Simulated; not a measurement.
# Pressure against volume: InSb

```
In Sb
1.0
     2.91900    0.00000    0.00000
     0.00000    5.61800    0.00000
     0.00000    0.00000    3.06600
In Sb
1 1
Direct
  0.00000 0.00000 0.00000
  0.00000 0.50000 0.75000
```

The conventional cell has a = 2.919 Å, b = 5.618 Å, c = 3.066 Å, α = 90.00°, β = 90.00°, γ = 90.00°. In (atom 1) is surrounded by 2 Sb at 2.91 Å and 4 In at 2.92 to 3.07 Å. Sb (atom 2) has 2 In at 2.91 Å and 4 Sb at 2.92 to 3.07 Å as nearest neighbours.

The cell comes from COD entry 1540804, which wasn't checked; take it as a given geometry. Its inner coordinates are ideal values, not refined ones.

No spin–orbit coupling, which matters for the heavy atoms here.

Levels of theory: DFT, PBE, all-electron LAPW, scalar-relativistic; DFT, PBE, PAW with the program's default frozen-core files, scalar-relativistic.

For LAPW: a Γ-centred 14×7×13 k mesh, Fermi–Dirac smearing of 0.08 eV, basis error target 1 meV/atom, no spin polarisation. PAW takes a cutoff of 420 eV at this cell. The runs share mesh, smearing and spin set-up. Plane-wave (PAW) pressures include the program's estimate of the Pulay term.

The cell above is scaled evenly, with fractional coordinates and shape held.

| V/V(cell) | V (Å³/atom) | P, LAPW (GPa) | P, PAW (GPa) | free energy over the lowest listed, PAW (meV/atom) |
| --- | --- | --- | --- | --- |
| 0.9405 | 23.644 | 16.03 | 16.02 | 190.6 |
| 0.9700 | 24.385 | 12.76 | 12.75 | 124.2 |
| 1.0000 | 25.140 | 9.92 | 9.91 | 71.0 |
| 1.0300 | 25.894 | 7.49 | 7.48 | 30.2 |
| 1.0600 | 26.648 | 5.41 | 5.40 | 0.0 |

Timing: 10 timed runs behind this (inputs of 2 atoms) took 20 s to 2.2 min of wall time each (median 74 s), on one thread (processor not recorded). The program was a development build.
